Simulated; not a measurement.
A plane-wave DFT run (scalar-relativistic PAW potentials unless the input names others): input and command.

```yaml
crystal:
  lattice:
    - [3.1900701656, 0.0, 0.0]
    - [-1.5950350828, 4.223464079, 0.0]
    - [0.0, 0.0, 26.887070347]
  atoms:
    - { symbol: Si, position: [0.4298983556, 0.8597967113, 0.3161370834] }
    - { symbol: Mo, position: [0.1426273686, 0.2852547373, 0.3529469048] }
    - { symbol: Si, position: [0.8553563816, 0.7107127633, 0.3897567262] }
    - { symbol: Si, position: [0.5725257243, 0.1450514487, 0.4259975806] }
    - { symbol: Mo, position: [0.2840013934, 0.5681271065, 0.4635319444] }
    - { symbol: Si, position: [0.9982165824, 0.9966502312, 0.4988287847] }
    - { symbol: Si, position: [0.7089059595, 0.4176999482, 0.5378495407] }
    - { symbol: Mo, position: [0.4199503448, 0.8401044712, 0.5710981972] }
    - { symbol: Si, position: [0.1602676225, 0.3196373615, 0.6284581515] }
    - { symbol: Ru, position: [1.4600950251, 0.9181549378, 0.6541359375], spin: 4.0 }
basis:
  ecutwfc: "40 Ry/bohr"
kpoints:
  mp_grid: { grid: [10, 7, 1] }
hamiltonian:
  xc: pbesol
scf:
  occupations: { method: gaussian, width: 0.1 }
  max_iter: 50
output:
  forces: true
  eigenvalues: true
magnetization:
  spin_polarized: true
efield:
  axis: 3
  dipole_correction: true
  ramp_width: 0.04
```

```bash
dft run input.yaml --threads 4 --pin off --max-ram 10240MiB --backend cpu --events-out ev --progress --plain --runs-dir out
```

**Question.** What will the program do with this input?

**Answer.** The program refuses it, because of a cutoff in the wrong unit (basis.ecutwfc: 420 → "40 Ry/bohr"). With the sound run's settings it is accepted.

Abridged log:
```
Error: YAML parse error: error: line 18 column 12: unknown unit factor `Ry/bohr`
  --> <input>:18:12
   |
16 |     - { symbol: Ru, position: [1.4600950251, 0.9181549378, 0.6541359375], sp…
17 | basis:
18 |   ecutwfc: "40 Ry/bohr"
   |            ^ unknown unit factor `Ry/bohr`
19 | kpoints:
20 |   mp_grid: { grid: [10, 7, 1] }
   |
```